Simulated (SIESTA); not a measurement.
# FeO (I4/mmm) in SIESTA: further runs, part 2 of 2

SIESTA 5.4.2. The steps go on from the part before.

### 3 Single point, LDA, collinear spin, ferromagnetic start, 10.05 Å³/atom

Input file FeO.fdf:

```
SystemName                      FeO
SystemLabel                     FeO
NumberOfSpecies                 2
NumberOfAtoms                   2
%block ChemicalSpeciesLabel
  1  26 Fe
  2   8 O
%endblock ChemicalSpeciesLabel

LatticeConstant                 1.0 Ang
%block LatticeVectors
    -1.5693982481     1.5693982481     2.0408621071
     1.5693982481    -1.5693982481     2.0408621071
     1.5693982481     1.5693982481    -2.0408621071
%endblock LatticeVectors
AtomicCoordinatesFormat         Fractional
%block AtomicCoordinatesAndAtomicSpecies
     0.0000000000     0.0000000000     0.0000000000  1  Fe
     0.5000000000     0.5000000000     0.0000000000  2  O
%endblock AtomicCoordinatesAndAtomicSpecies

%block kgrid.MonkhorstPack
    9   0   0  0.0
    0   9   0  0.0
    0   0   9  0.0
%endblock kgrid.MonkhorstPack
XC.Functional                   LDA
XC.Authors                      PW92
PAO.BasisSize                   DZP
PAO.EnergyShift                 0.003 Ry
Mesh.Cutoff                     800 Ry
Spin                            polarized
%block DM.InitSpin
    1   3.000
    2   0.000
%endblock DM.InitSpin
OccupationFunction              FD
ElectronicTemperature           0.05 eV
MaxSCFIterations                200
SCF.MustConverge                false
SCF.Mixer.Method                Pulay
SCF.Mixer.Weight                0.1
SCF.Mixer.History               10
SCF.DM.Tolerance                5.0e-05
SCF.H.Tolerance                 1.0e-03 eV
WriteForces                     true
Charge.Mulliken                 end
%block PAO.Basis
  Fe 5
  n=3 0 2
    2.635 0.000
  n=4 0 2
    7.489 0.000
  n=3 1 2
    2.949 0.000
  n=4 1 1
    7.489
  n=3 2 2
    4.849 0.000
%endblock PAO.Basis
```

Potentials or basis: PseudoDojo 0.4 standard (LDA files), DZP (energy shift 0.003 Ry; two zetas on semicore shells).

Run with:

```sh
siesta < FeO.fdf > FeO.out 2>&1
```

Hardware: 1 thread of Intel Xeon Platinum 8488C (Sapphire Rapids), shared host.

Results (log left out):

* Free energy: -3856.1335 eV
* Pressure: -13.1 GPa
* Band gap on the k mesh: none (metal or under the smearing width)
* Net moment: 3.99 μB per cell
* Site moments: Fe +3.64; O +0.35 μB

Caveat: short orbitals over semicore shells can move pressures by several GPa; the basis of atomic orbitals isn't converged, which shifts pressures, moduli and gaps; a cell with one magnetic atom can't hold antiferromagnetic order, which such compounds often take; semilocal functionals often make such compounds metallic where correlation or magnetic order opens a gap, which also shifts bond lengths.

### 4 Single point, LDA, collinear spin, ferromagnetic start, 10.27 Å³/atom

Edit FeO.fdf of step 3 so:

```diff
@@ -11,5 +11,5 @@
 %block LatticeVectors
-    -1.5693982481     1.5693982481     2.0408621071
-     1.5693982481    -1.5693982481     2.0408621071
-     1.5693982481     1.5693982481    -2.0408621071
+    -1.5804507126     1.5804507126     2.0552348490
+     1.5804507126    -1.5804507126     2.0552348490
+     1.5804507126     1.5804507126    -2.0552348490
 %endblock LatticeVectors
```

Run with:

```sh
siesta < FeO.fdf > FeO.out 2>&1
```

Results (log left out):

| Item | Value |
| --- | --- |
| Free energy | -3856.0940 eV |
| Pressure | -16.4 GPa |
| Band gap on the k mesh | none (metal or under the smearing width) |
| Net moment | 4.00 μB per cell |
| Site moments | Fe +3.65; O +0.35 μB |

Caveat: short orbitals over semicore shells can move pressures by several GPa; the basis of atomic orbitals isn't converged, which shifts pressures, moduli and gaps; a cell with one magnetic atom can't hold antiferromagnetic order, which such compounds often take; semilocal functionals often make such compounds metallic where correlation or magnetic order opens a gap, which also shifts bond lengths.

### 5 Single point, LDA, collinear spin, ferromagnetic start, 10.48 Å³/atom

Edit FeO.fdf of step 4 so:

```diff
@@ -11,5 +11,5 @@
 %block LatticeVectors
-    -1.5804507126     1.5804507126     2.0552348490
-     1.5804507126    -1.5804507126     2.0552348490
-     1.5804507126     1.5804507126    -2.0552348490
+    -1.5913507171     1.5913507171     2.0694093304
+     1.5913507171    -1.5913507171     2.0694093304
+     1.5913507171     1.5913507171    -2.0694093304
 %endblock LatticeVectors
```

Run with:

```sh
siesta < FeO.fdf > FeO.out 2>&1
```

Hardware: 1 thread of Intel Xeon Platinum 8488C (Sapphire Rapids), shared host.

It converged, with:

| Quantity | Value |
| --- | --- |
| Free energy | -3856.0462 eV |
| Pressure | -19.4 GPa |
| Band gap on the k mesh | none (metal or under the smearing width) |
| Net moment | 4.00 μB per cell |
| Site moments | Fe +3.66; O +0.34 μB |

Caveat: short orbitals over semicore shells can move pressures by several GPa; the basis of atomic orbitals isn't converged, which shifts pressures, moduli and gaps; a cell with one magnetic atom can't hold antiferromagnetic order, which such compounds often take; semilocal functionals often make such compounds metallic where correlation or magnetic order opens a gap, which also shifts bond lengths.

### 6 Single point, LDA, collinear spin, ferromagnetic start, 10.70 Å³/atom

Edit FeO.fdf of step 5 so:

```diff
@@ -11,5 +11,5 @@
 %block LatticeVectors
-    -1.5913507171     1.5913507171     2.0694093304
-     1.5913507171    -1.5913507171     2.0694093304
-     1.5913507171     1.5913507171    -2.0694093304
+    -1.6021034130     1.6021034130     2.0833922500
+     1.6021034130    -1.6021034130     2.0833922500
+     1.6021034130     1.6021034130    -2.0833922500
 %endblock LatticeVectors
```

Potentials or basis: PseudoDojo 0.4 standard (LDA files), DZP (energy shift 0.003 Ry; two zetas on semicore shells).

Run with:

```sh
siesta < FeO.fdf > FeO.out 2>&1
```

It converged, with:

| Property | Result |
| --- | --- |
| Free energy | -3855.9910 eV |
| Pressure | -21.9 GPa |
| Band gap on the k mesh | none (metal or under the smearing width) |
| Net moment | 4.00 μB per cell |
| Site moments | Fe +3.67; O +0.34 μB |

Caveat: short orbitals over semicore shells can move pressures by several GPa; the basis of atomic orbitals isn't converged, which shifts pressures, moduli and gaps; a cell with one magnetic atom can't hold antiferromagnetic order, which such compounds often take; semilocal functionals often make such compounds metallic where correlation or magnetic order opens a gap, which also shifts bond lengths.

### 7 Single point, LDA, collinear spin, ferromagnetic start, 10.91 Å³/atom

Edit FeO.fdf of step 6 so:

```diff
@@ -11,5 +11,5 @@
 %block LatticeVectors
-    -1.6021034130     1.6021034130     2.0833922500
-     1.6021034130    -1.6021034130     2.0833922500
-     1.6021034130     1.6021034130    -2.0833922500
+    -1.6127136786     1.6127136786     2.0971899518
+     1.6127136786    -1.6127136786     2.0971899518
+     1.6127136786     1.6127136786    -2.0971899518
 %endblock LatticeVectors
```

Run with:

```sh
siesta FeO.fdf > FeO.out 2>&1
```

Results (log left out):

```yaml
Free_energy: -3855.9296 eV
Pressure: -24.1 GPa
Band_gap_on_the_k_mesh: none (metal or under the smearing width)
Net_moment: 4.00 μB per cell
Site_moments: Fe +3.67; O +0.33 μB
```

Caveat: short orbitals over semicore shells can move pressures by several GPa; the basis of atomic orbitals isn't converged, which shifts pressures, moduli and gaps; a cell with one magnetic atom can't hold antiferromagnetic order, which such compounds often take; semilocal functionals often make such compounds metallic where correlation or magnetic order opens a gap, which also shifts bond lengths.

### 8 Single point, LDA, collinear spin, ferromagnetic start, 11.12 Å³/atom

Edit FeO.fdf of step 7 so:

```diff
@@ -11,5 +11,5 @@
 %block LatticeVectors
-    -1.6127136786     1.6127136786     2.0971899518
-     1.6127136786    -1.6127136786     2.0971899518
-     1.6127136786     1.6127136786    -2.0971899518
+    -1.6231861388     1.6231861388     2.1108084499
+     1.6231861388    -1.6231861388     2.1108084499
+     1.6231861388     1.6231861388    -2.1108084499
 %endblock LatticeVectors
```

Run with:

```sh
siesta < FeO.fdf > FeO.out 2>&1
```

It converged, with:

```yaml
Free_energy: -3855.8625 eV
Pressure: -26.1 GPa
Band_gap_on_the_k_mesh: none (metal or under the smearing width)
Net_moment: 4.00 μB per cell
Site_moments: Fe +3.68; O +0.33 μB
```

Caveat: short orbitals over semicore shells can move pressures by several GPa; the basis of atomic orbitals isn't converged, which shifts pressures, moduli and gaps; a cell with one magnetic atom can't hold antiferromagnetic order, which such compounds often take; semilocal functionals often make such compounds metallic where correlation or magnetic order opens a gap, which also shifts bond lengths.

### 9 Single point, LDA, collinear spin, ferromagnetic start, 11.34 Å³/atom

Edit FeO.fdf of step 8 so:

```diff
@@ -11,5 +11,5 @@
 %block LatticeVectors
-    -1.6231861388     1.6231861388     2.1108084499
-     1.6231861388    -1.6231861388     2.1108084499
-     1.6231861388     1.6231861388    -2.1108084499
+    -1.6335251827     1.6335251827     2.1242534522
+     1.6335251827    -1.6335251827     2.1242534522
+     1.6335251827     1.6335251827    -2.1242534522
 %endblock LatticeVectors
```

Potentials or basis: PseudoDojo 0.4 standard (LDA files), DZP (energy shift 0.003 Ry; two zetas on semicore shells).

Run with:

```sh
siesta < FeO.fdf > FeO.out 2>&1
```

Hardware: 1 thread of Intel Xeon Platinum 8488C (Sapphire Rapids), shared host.

The run converged. Its results:

- Free energy: -3855.7903 eV
- Pressure: -27.9 GPa
- Band gap on the k mesh: none (metal or under the smearing width)
- Net moment: 4.00 μB per cell
- Site moments: Fe +3.68; O +0.32 μB

Caveat: short orbitals over semicore shells can move pressures by several GPa; the basis of atomic orbitals isn't converged, which shifts pressures, moduli and gaps; a cell with one magnetic atom can't hold antiferromagnetic order, which such compounds often take; semilocal functionals often make such compounds metallic where correlation or magnetic order opens a gap, which also shifts bond lengths.

### 10 Equation of state, LDA, collinear spin, ferromagnetic start

No new run: the results of the series are fitted here.

Results:

```yaml
Equilibrium_volume: "9.40 Å³/atom (rough: see the caveat)"
Bulk_modulus_at_fixed_shape_and_positions: 226 GPa (rough)
```

Energy against volume, from the lowest point:
```csv
volume (Å³/atom),energy (meV/atom)
10.053,0.00
10.267,19.71
10.481,43.65
10.695,71.22
10.909,101.91
11.123,135.48
11.337,171.58
```

Caveat: the minimum lies near or beyond the end of the volumes run; short orbitals over semicore shells can move pressures by several GPa; the cell was scaled at fixed shape and fractional positions, which overstates the stiffness of a crystal with free parameters, most of all of layers and chains; the basis of atomic orbitals isn't converged, which shifts pressures, moduli and gaps.
